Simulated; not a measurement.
A run on PbSO3

```yaml
crystal:
  lattice:
    - [8.054018, 0.0, 0.0]
    - [0.0, 5.570302, 0.0]
    - [0.0, 0.0, 6.907102]
  atoms:
    - { symbol: Pb, position: [0.683508, 0.25, 0.358363] }
    - { symbol: Pb, position: [0.316492, 0.75, 0.641637] }
    - { symbol: Pb, position: [0.816492, 0.75, 0.858363] }
    - { symbol: Pb, position: [0.183508, 0.25, 0.141637] }
    - { symbol: S, position: [0.965108, 0.75, 0.351179] }
    - { symbol: S, position: [0.034892, 0.25, 0.648821] }
    - { symbol: S, position: [0.534892, 0.25, 0.851179] }
    - { symbol: S, position: [0.465108, 0.75, 0.148821] }
    - { symbol: O, position: [0.062278, 0.030345, 0.784173] }
    - { symbol: O, position: [0.937722, 0.530345, 0.215827] }
    - { symbol: O, position: [0.437722, 0.969655, 0.284173] }
    - { symbol: O, position: [0.562278, 0.469655, 0.715827] }
    - { symbol: O, position: [0.937722, 0.969655, 0.215827] }
    - { symbol: O, position: [0.062278, 0.469655, 0.784173] }
    - { symbol: O, position: [0.562278, 0.030345, 0.715827] }
    - { symbol: O, position: [0.437722, 0.530345, 0.284173] }
    - { symbol: O, position: [0.312227, 0.75, 0.016004] }
    - { symbol: O, position: [0.687773, 0.25, 0.983996] }
    - { symbol: O, position: [0.187773, 0.25, 0.516004] }
    - { symbol: O, position: [0.812227, 0.75, 0.483996] }
kpoints:
  mp_grid: { grid: [3, 5, 4] }
scf:
  occupations: { method: fermi_dirac, width: 0.02 }
  max_iter: 75
hamiltonian:
  xc: pbe
  pseudopotentials: { kind: paw }
output:
  forces: true
  stress: true
  populations: true
  efg:
    quadrupole_moments_barn: { S: -0.0694, O: -0.02558 }
    contact_densities: true
basis:
  ecutrho_ratio: 0
```

```sh
dft run input.yaml --threads 1 --pin off --max-ram 2560MiB --backend cpu --events-out ev --progress --plain --runs-dir out
```

**Question.** Does this calculation finish, and if not, why?

**Answer.** The input was rejected before any iteration. The input holds a density cutoff far too low. The program says:

```
Error: invalid value for `basis.ecutrho_ratio`: must be in [1, 1024]; got 0
```

Against a sound input the change was `basis.ecutrho_ratio`: not typed → 0; `scf.max_iter`: not typed → 75.

With the sound settings the run converges and gives V_zz (10²¹ V/m²) Pb -7.31 (η 0.44), S -19.23 (η 0.05), O9 11.59 (η 0.13), O17 11.85 (η 0.04); a site carries the number of its first atom in the input. Spin–orbit coupling is left out, which by the program's warning shifts gradients at and beside heavy atoms such as Pb by some per cent, and by up to a factor of two.
